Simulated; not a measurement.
A 4-atom cell of HCl started from a crystallographic database with hydrogen sites as listed was relaxed with 3 functionals, cell and atoms free, the symmetry of the start kept (meshes: PBE-D3(BJ) 6×6×4, r2SCAN+rVV10 6×6×4, PBE-D4 6×6×4). (Simulation; spin polarisation is off.)

The PBE-D4 result:
```
H Cl
1.0
     3.06265   -2.50478    0.00000
     3.06265    2.50478    0.00000
     0.00000    0.00000    5.10451
H Cl
2 2
Cartesian
  3.0627 -2.2276 0.9180
  3.0627 2.2276 3.4703
  3.0627 -1.3272 -0.0503
  3.0627 1.3272 2.5020
```

Space group Cmc2_1 (No. 36), orthorhombic; a = 6.125 Å, b = 5.010 Å, c = 5.105 Å in the conventional setting, 19.58 Å³ an atom. Around H lie 1 Cl at 1.32 Å; around Cl lie 1 H at 1.32 Å.

**Question.** Order the functionals by the relaxed volume, smallest first.
A. PBE-D4
B. r2SCAN+rVV10
C. PBE-D3(BJ)

**Answer.** B (18.01 Å³/atom), C (19.37 Å³/atom), A (19.58 Å³/atom).

**Question.** How does the cell change with PBE-D3(BJ)?

**Answer.** a = 6.079 Å, b = 4.997 Å, c = 5.101 Å; the volume differs by -1.1 % from PBE-D4's. H has 1 Cl at 1.32 Å; Cl has 1 H at 1.32 Å.

**Question.** How does the cell change with r2SCAN+rVV10?

**Answer.** a = 5.746 Å, b = 4.899 Å, c = 5.120 Å; the volume differs by -8.0 % from PBE-D4's. H has 1 Cl at 1.31 Å; Cl has 1 H at 1.31 Å.

Wall time of the runs with 4 atoms in the input: PBE band structure, 7.6 s; PBE-D4 relaxation, 9.1 s; PBE-D3(BJ) relaxation, 23 s; r2SCAN+rVV10 relaxation, 68 s. They ran on 2 threads of Arm Neoverse V1. The times give a sense of scale, and aren't a controlled comparison. The hosts were shared with other jobs. The program was a development build.
